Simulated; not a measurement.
Coordination and H-2 quadrupole coupling in Cs3H5Pt

Cell: a Materials Project structure (computed, not necessarily an observed phase), taken as it stands.

Space group P4/mbm (No. 127); a = 8.1638, c = 6.2468 Å.

```
site  Wyckoff  site symmetry       x       y       z
 Cs1       2a          4/m..  0.5000  0.5000  0.0000
 Cs3       4h           m.2m  0.1845  0.6845  0.5000
  H7       2b          4/m..  0.5000  0.5000  0.5000
  H9       8k            ..m  0.6021  0.1021  0.8150
  Pt       2d           m.mm  0.5000  0.0000  0.0000
```

One atom of each set is listed.

Level of theory: DFT, PBE, plane waves and PAW, scalar-relativistic, 420 eV cutoff, Γ-centred 4×4×6 k-points, Fermi–Dirac smearing 0.05 eV.

Q(H-2) = 2.858 mb.

(1) Rank these H sites by |C_Q|, smallest first.
A. H7: 6 Cs at 2.98–3.12 Å
B. H9: 1 Pt at 1.65 Å; also 3 Cs at 3.13–3.15 Å

## Answers

(1) A (0.002 MHz, η = 0.00), B (0.089 MHz, η = 0.04).

An axis of threefold or higher order runs through H7, so V_zz lies along it and η is zero. At H9 V_zz points along its bond to Pt (within 1°).

Without spin–orbit coupling the gradients at and beside Pt can be off by some per cent, at some sites by more.

The run behind this (18 atoms in its input) took 66 s of wall time on one thread of Arm Neoverse V2. Launch command: `dft run input.yaml --threads 1 --pin off --max-ram 2560MiB --backend cpu --events-out ev --progress --plain --runs-dir out`. The host was shared, and the program was a development build.
